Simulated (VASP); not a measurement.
# RbCl (Fm-3m) in VASP: settings compared

The runs below take RbCl through dielectric tensor, with LDA, PBEsol.

Everything below comes from runs of VASP 6.6.1. Logs are shortened: lines on timing, memory, paths and dates and some standing lists are left out, and cuts for length are marked.

## (1) The cell of the first run

Symmetry: Fm-3m, No. 225, cubic system. Conventional cell: a = 6.377 Å, b = 6.377 Å, c = 6.377 Å, α = 90.00°, β = 90.00°, γ = 90.00°. Within 4.2 Å of Rb (site symmetry m-3m) lie 6 Cl at 3.19 Å. Within 4.2 Å of Cl (site symmetry m-3m) lie 6 Rb at 3.19 Å.

## (2) Dielectric tensor, LDA

The input, INCAR:

```
  PREC = Accurate
  ENCUT = 520
  EDIFF = 1E-8
  ISMEAR = 0
  SIGMA = 0.01
  LREAL = False
  LASPH = True
  NELM = 100
  ALGO = Normal
  ISIF = 2
  LWAVE = False
  LCHARG = False
  GGA = CA
  LEPSILON = True
```

The input, KPOINTS:

```
regular mesh
0
Gamma
  6 6 6
```

The input, POSCAR:

```
RbCl
1.0
    0.0000000000      3.1885412276      3.1885412276
    3.1885412276      0.0000000000      3.1885412276
    3.1885412276      3.1885412276      0.0000000000
Rb Cl
1 1
Direct
    0.0000000000      0.0000000000      0.0000000000
    0.5000000000      0.5000000000      0.5000000000
```

Potentials or basis: VASP PAW LDA potentials, release 64 (Rb_sv, Cl).

On the command line:

```
$ cat potpaw_LDA.64/Rb_sv/POTCAR potpaw_LDA.64/Cl/POTCAR > POTCAR
$ mpirun -np 1 vasp_std > vasp.out
```

OUTCAR:

```text
PREC = Accurate
   ENCUT = 520
   EDIFF = 1E-8
   ISMEAR = 0
   LREAL = False
   LASPH = True
   NELM = 100
   ISIF = 2
   GGA = CA
   LEPSILON = True

 ion  position               nearest neighbor table
   1  0.000  0.000  0.000-   2 3.19   2 3.19   2 3.19   2 3.19   2 3.19   2 3.19
   2  0.500  0.500  0.500-   1 3.19   1 3.19   1 3.19   1 3.19   1 3.19   1 3.19

  LATTYP: Found a face centered cubic cell.
 ALAT       =     6.3770824552

  Lattice vectors:

 A1 = (   0.0000000000,   3.1885412276,   3.1885412276)
 A2 = (   3.1885412276,   0.0000000000,   3.1885412276)
 A3 = (   3.1885412276,   3.1885412276,   0.0000000000)

Analysis of symmetry for initial positions (statically):
=====================================================================
 Subroutine PRICEL returns:
 Original cell was already a primitive cell.

 Routine SETGRP: Setting up the symmetry group for a
 face centered cubic supercell.

 Subroutine GETGRP returns: Found 48 space group operations
 (whereof 48 operations were pure point group operations)
 out of a pool of 48 trial point group operations.

The static configuration has the point symmetry O_h .

Analysis of symmetry for dynamics (positions and initial velocities):
=====================================================================
 Subroutine PRICEL returns:
 Original cell was already a primitive cell.

 Routine SETGRP: Setting up the symmetry group for a
 face centered cubic supercell.

 Subroutine GETGRP returns: Found 48 space group operations
 (whereof 48 operations were pure point group operations)
 out of a pool of 48 trial point group operations.

The dynamic configuration has the point symmetry O_h .

 Subroutine INISYM returns: Found 48 space group operations
 (whereof 48 operations are pure point group operations),
 and found     1 'primitive' translations

----------------------------------------------------------------------------------------

                                     Primitive cell

  volume of cell :      64.8345

  direct lattice vectors                    reciprocal lattice vectors
     0.000000000  3.188541228  3.188541228    -0.156811521  0.156811521  0.156811521
     3.188541228  0.000000000  3.188541228     0.156811521 -0.156811521  0.156811521
     3.188541228  3.188541228  0.000000000     0.156811521  0.156811521 -0.156811521

  length of vectors
     4.509278248  4.509278248  4.509278248     0.271605522  0.271605522  0.271605522

  position of ions in fractional coordinates (direct lattice)
     0.000000000  0.000000000  0.000000000
     0.500000000  0.500000000  0.500000000

  ion indices of the primitive-cell ions
   primitive index   ion index
                 1           1
                 2           2

----------------------------------------------------------------------------------------

 KPOINTS: regular mesh

Automatic generation of k-mesh.
 Grid dimensions read from file:
 generate k-points for:    6    6    6

 Generating k-lattice:

  Cartesian coordinates                     Fractional coordinates (reciprocal lattice)
    -0.026135254  0.026135254  0.026135254     0.166666667  0.000000000  0.000000000
     0.026135254 -0.026135254  0.026135254     0.000000000  0.166666667  0.000000000
     0.026135254  0.026135254 -0.026135254     0.000000000  0.000000000  0.166666667

  Length of vectors
     0.045267587  0.045267587  0.045267587

  Shift w.r.t. Gamma in fractional coordinates (k-lattice)
     0.000000000  0.000000000  0.000000000

 Subroutine IBZKPT returns following result:
 ===========================================

 Found     16 irreducible k-points:

 Following reciprocal coordinates:
[... 66 lines left out ...]
 non-spin polarized calculation
 Gauss-broadening in eV      SIGMA  =   0.01
  energy-cutoff  :      520.00
  volume of cell :       64.83
 maximum number of plane-waves:      1807
 NGX is ok and might be reduce to    36
   NGX = 17   NGY = 17   NGZ = 17

--------------------------------------- Ionic step        1  -------------------------------------------

 number of electron      15.9999998 magnetization

 E-fermi :  -1.6737     XC(G=0):  -8.2921

 val. band max:       -1.7585271646   @ k =   0.0000   0.0000   0.0000
 cond. band min:       3.0977294583   @ k =   0.0000   0.0000   0.0000
 fundamental gap:      4.8562566229
 Fermi energy:        -1.6736516730

 k-point     1 :       0.0000    0.0000    0.0000
  band No.  band energies     occupation
      1     -25.3392      2.00000
      2     -13.7553      2.00000
      3      -9.4527      2.00000
      4      -9.4527      2.00000
      5      -9.4527      2.00000
      6      -1.7585      2.00000
      7      -1.7585      2.00000
      8      -1.7585      2.00000
      9       3.0977      0.00000
     10       5.9885      0.00000
     11       5.9885      0.00000
     12       5.9885      0.00000
[... 211 lines left out ...]
 k-point    16 :      -0.3333    0.5000    0.1667
  band No.  band energies     occupation
      1     -25.3035      2.00000
      2     -13.7341      2.00000
      3      -9.7903      2.00000
      4      -9.6689      2.00000
      5      -9.4721      2.00000
      6      -2.2150      2.00000
      7      -2.0477      2.00000
      8      -1.9405      2.00000
      9       4.7972      0.00000
     10       6.7038      0.00000
     11       7.1914      0.00000
     12       8.2668      0.00000

  FORCE on cell =-STRESS in cart. coord.  units (eV):
  Direction    XX          YY          ZZ          XY          YZ          ZX
  --------------------------------------------------------------------------------------
  -------------------------------------------------------------------------------------
  Total        0.0212589      0.0212589      0.0212589      0.0000000      0.0000000      0.0000000
  in kB        0.5253455      0.5253455      0.5253455      0.0000000      0.0000000      0.0000000
  external PRESSURE =       0.5253455 kB  Pullay stress =       0.0000000 kB

 VOLUME and BASIS-vectors are now :
 -----------------------------------------------------------------------------
  energy-cutoff  :      520.00
  volume of cell :       64.83
      direct lattice vectors                 reciprocal lattice vectors
     0.000000000  3.188541228  3.188541228    -0.156811521  0.156811521  0.156811521
     3.188541228  0.000000000  3.188541228     0.156811521 -0.156811521  0.156811521
     3.188541228  3.188541228  0.000000000     0.156811521  0.156811521 -0.156811521

 POSITION                                       TOTAL-FORCE (eV/Angst)
 -----------------------------------------------------------------------------------
      0.00000      0.00000      0.00000        -0.000000     -0.000000     -0.000000
      3.18854      3.18854      3.18854         0.000000      0.000000      0.000000
 -----------------------------------------------------------------------------------
    total drift:                                0.000000      0.000000      0.000000

  FREE ENERGIE OF THE ION-ELECTRON SYSTEM (eV)
  ---------------------------------------------------
  free  energy   TOTEN  =        -7.2675043863 eV

  energy  without entropy=       -7.2675043863  energy(sigma->0) =       -7.26750439

 HEAD OF MICROSCOPIC STATIC DIELECTRIC TENSOR (INDEPENDENT PARTICLE, excluding Hartree and local field effects)
 ------------------------------------------------------
           2.834560     0.000000     0.000000
           0.000000     2.834560     0.000000
          -0.000000     0.000000     2.834560
 ------------------------------------------------------

 Free energy of the ion-electron system (eV)
  ---------------------------------------------------
  ---------------------------------------------------
  free energy    TOTEN  =        -0.29856248 eV

  energy without entropy =       -0.29856248

------------------------ aborting loop because EDIFF is reached ----------------------------------------

--------------------------------------- Ionic step        2  -------------------------------------------

------------------------ aborting loop because EDIFF is reached ----------------------------------------

--------------------------------------- Ionic step        3  -------------------------------------------

 Free energy of the ion-electron system (eV)
  ---------------------------------------------------
  ---------------------------------------------------
  free energy    TOTEN  =        -0.29856248 eV

  energy without entropy =       -0.29856248

------------------------ aborting loop because EDIFF is reached ----------------------------------------

 PIEZOELECTRIC TENSOR FIELD DIRECTION 3  (e Angst)
 -----------------------------------------------------------------------------
    -0.00008  0.00000  0.00000           ( -0.00000  0.00000  0.00000)
     0.00000 -0.00008  0.00000           (  0.00000 -0.00000  0.00000)
    -0.00000  0.00000 -0.00081           (  0.00000  0.00000 -0.00000)

 PIEZOELECTRIC TENSOR FIELD DIRECTION 3  (C/m^2)
 -----------------------------------------------------------------------------
    -0.00002  0.00000  0.00000
     0.00000 -0.00002  0.00000
    -0.00000  0.00000 -0.00020

 MACROSCOPIC STATIC DIELECTRIC TENSOR (including local field effects in DFT)
 ------------------------------------------------------
           2.521469    -0.000000     0.000000
          -0.000000     2.521469     0.000000
          -0.000000     0.000000     2.521469
 ------------------------------------------------------

 PIEZOELECTRIC TENSOR (including local field effects)  for field in x, y, z        (e  Angst)
          XX          YY          ZZ          XY          YZ          ZX
  --------------------------------------------------------------------------------
  x     0.00000     0.00000     0.00000     0.00000     0.00000     0.00000
  y     0.00000     0.00000     0.00000     0.00000     0.00000     0.00000
  z     0.00000     0.00000     0.00000     0.00000     0.00000     0.00000

 PIEZOELECTRIC TENSOR (including local field effects)  for field in x, y, z        (C/m^2)
          XX          YY          ZZ          XY          YZ          ZX
  --------------------------------------------------------------------------------
  x     0.00000     0.00000     0.00000     0.00000     0.00000     0.00000
  y     0.00000     0.00000     0.00000     0.00000     0.00000     0.00000
  z     0.00000     0.00000     0.00000     0.00000     0.00000     0.00000

 BORN EFFECTIVE CHARGES (including local field effects) (in |e|, cummulative output)
 ---------------------------------------------------------------------------------
 ion    1
    1     1.15746     0.00000     0.00000
    2     0.00000     1.15746     0.00000
    3     0.00000     0.00000     1.15746
 ion    2
    1    -1.15746     0.00000     0.00000
    2     0.00000    -1.15746     0.00000
    3     0.00000     0.00000    -1.15746
```

Run time: 3.4 min. Hardware: 1 thread of Intel Xeon Platinum 8259CL at 2.50GHz (Skylake/Cascade Lake), shared host; peak memory 0.23 GiB.

What came out:

* Band gap on the k mesh: 4.86 eV, direct
* Electronic dielectric tensor (diagonal): 2.52
* Born charges (mean of the diagonal): Rb +1.16; Cl -1.16 e

Electronic dielectric tensor:
```
2.52 0.00 0.00
0.00 2.52 0.00
0.00 0.00 2.52
```

Born effective charge tensors (e):
atom 1, Rb
```
1.16 0.00 0.00
0.00 1.16 0.00
0.00 0.00 1.16
```
atom 2, Cl
```
-1.16  0.00  0.00
 0.00 -1.16  0.00
 0.00  0.00 -1.16
```

A hybrid or GW would open this gap; LDA tends to underestimate it.

## (3) Dielectric tensor, PBEsol

This run uses another cell than the first one, of 35.09 Å³/atom, 1.083 times its volume.

The input, INCAR:

```
  PREC = Accurate
  ENCUT = 520
  EDIFF = 1E-8
  ISMEAR = 0
  SIGMA = 0.01
  LREAL = F
  LASPH = T
  NELM = 100
  ALGO = Normal
  ISIF = 2
  LWAVE = F
  LCHARG = F
  GGA = PS
  LEPSILON = T
```

The input, KPOINTS:

```
Automatic mesh
0
Gamma
  6 6 6
```

The input, POSCAR:

```
RbCl
1.0
    0.0000000000      3.2740000000      3.2740000000
    3.2740000000      0.0000000000      3.2740000000
    3.2740000000      3.2740000000      0.0000000000
Rb Cl
1 1
Direct
    0.0000000000      0.0000000000      0.0000000000
    0.5000000000      0.5000000000      0.5000000000
```

Potentials or basis: VASP PAW PBE potentials, release 64 (Rb_sv, Cl).

On the command line:

```
$ cat potpaw_PBE.64/Rb_sv/POTCAR potpaw_PBE.64/Cl/POTCAR > POTCAR
$ mpirun -np 1 vasp_std > vasp.out
```

OUTCAR:

```text
PREC = Accurate
   ENCUT = 520
   EDIFF = 1E-8
   ISMEAR = 0
   LREAL = F
   LASPH = T
   NELM = 100
   ISIF = 2
   GGA = PS
   LEPSILON = T

 ion  position               nearest neighbor table
   1  0.000  0.000  0.000-   2 3.27   2 3.27   2 3.27   2 3.27   2 3.27   2 3.27
   2  0.500  0.500  0.500-   1 3.27   1 3.27   1 3.27   1 3.27   1 3.27   1 3.27

  LATTYP: Found a face centered cubic cell.
 ALAT       =     6.5480000000

  Lattice vectors:

 A1 = (   0.0000000000,   3.2740000000,   3.2740000000)
 A2 = (   3.2740000000,   0.0000000000,   3.2740000000)
 A3 = (   3.2740000000,   3.2740000000,   0.0000000000)

Analysis of symmetry for initial positions (statically):
[... 475 lines left out ...]
    -0.00002  0.00000 -0.00000
     0.00000 -0.00002  0.00000
     0.00000 -0.00000 -0.00017

 MACROSCOPIC STATIC DIELECTRIC TENSOR (including local field effects in DFT)
 ------------------------------------------------------
           2.391336    -0.000000    -0.000000
          -0.000000     2.391336     0.000000
           0.000000    -0.000000     2.391336
 ------------------------------------------------------

 PIEZOELECTRIC TENSOR (including local field effects)  for field in x, y, z        (e  Angst)
          XX          YY          ZZ          XY          YZ          ZX
  --------------------------------------------------------------------------------
  x     0.00000     0.00000     0.00000     0.00000     0.00000     0.00000
  y     0.00000     0.00000     0.00000     0.00000     0.00000     0.00000
  z     0.00000     0.00000     0.00000     0.00000     0.00000     0.00000

 PIEZOELECTRIC TENSOR (including local field effects)  for field in x, y, z        (C/m^2)
          XX          YY          ZZ          XY          YZ          ZX
  --------------------------------------------------------------------------------
  x     0.00000     0.00000     0.00000     0.00000     0.00000     0.00000
  y     0.00000     0.00000     0.00000     0.00000     0.00000     0.00000
  z     0.00000     0.00000     0.00000     0.00000     0.00000     0.00000

 BORN EFFECTIVE CHARGES (including local field effects) (in |e|, cummulative output)
 ---------------------------------------------------------------------------------
 ion    1
    1     1.16519     0.00000     0.00000
    2     0.00000     1.16519     0.00000
    3     0.00000     0.00000     1.16519
 ion    2
    1    -1.16519     0.00000     0.00000
    2     0.00000    -1.16519     0.00000
    3     0.00000     0.00000    -1.16519
```

OSZICAR:

```text
N       E                     dE             d eps       ncg     rms          rms(c)
DAV:   1     0.914111375854E+02    0.91411E+02   -0.70628E+03   384   0.116E+03
DAV:   2    -0.875481125829E+00   -0.92287E+02   -0.85120E+02   548   0.202E+02
DAV:   3    -0.700911394031E+01   -0.61336E+01   -0.60928E+01   476   0.571E+01
[... 12 lines left out ...]
RMM:   9    -0.305939155604E+00   -0.11206E-03   -0.17221E-05  1571   0.836E-03    0.158E-03
RMM:  10    -0.305949602046E+00   -0.10446E-04   -0.10092E-05  1529   0.440E-03    0.470E-04
RMM:  11    -0.305949297773E+00    0.30427E-06   -0.37020E-06  1527   0.181E-03    0.120E-04
RMM:  12    -0.305949623414E+00   -0.32564E-06   -0.13608E-06  1645   0.862E-04    0.469E-05
RMM:  13    -0.305949416471E+00    0.20694E-06    0.12431E-07  1431   0.551E-04    0.176E-05
RMM:  14    -0.305949536686E+00   -0.12022E-06   -0.11857E-07  1162   0.468E-04    0.450E-06
```

stdout:

```text
POSCAR found type information on POSCAR RbCl
 POSCAR found :  2 types and       2 ions
 scaLAPACK will be used
 -----------------------------------------------------------------------------
|                                                                             |
[... 28 lines left out ...]
 dielectric tensor                  component  3 :     0.076    -0.100     2.530
 Linear response to external field, progress :
  Direction:   1
 dielectric tensor                  component  1 :     2.391     0.097     0.038
 Linear response to external field, progress :
  Direction:   2
 dielectric tensor                  component  2 :     0.066     2.391    -0.036
 Linear response to external field, progress :
  Direction:   3
 dielectric tensor                  component  3 :    -0.006     0.018     2.391
 Born effective charges drift removed
```

Run time: 4.1 min. Hardware: 1 thread of Intel Xeon Platinum 8259CL at 2.50GHz (Skylake/Cascade Lake), shared host; peak memory 0.26 GiB.

Results:

* Band gap on the k mesh: 4.89 eV, direct
* Electronic dielectric tensor (diagonal): 2.39
* Born charges (mean of the diagonal): Rb +1.17; Cl -1.17 e

Electronic dielectric tensor:
```
2.39 0.00 0.00
0.00 2.39 0.00
0.00 0.00 2.39
```

Born effective charge tensors (e):
atom 1, Rb
```
1.17 0.00 0.00
0.00 1.17 0.00
0.00 0.00 1.17
```
atom 2, Cl
```
-1.17  0.00  0.00
 0.00 -1.17  0.00
 0.00  0.00 -1.17
```

Caveat: the PAW data sets were made with another functional, which shifts forces and pressure a little. PBEsol gaps usually lie below the measured ones, often by a third to a half.
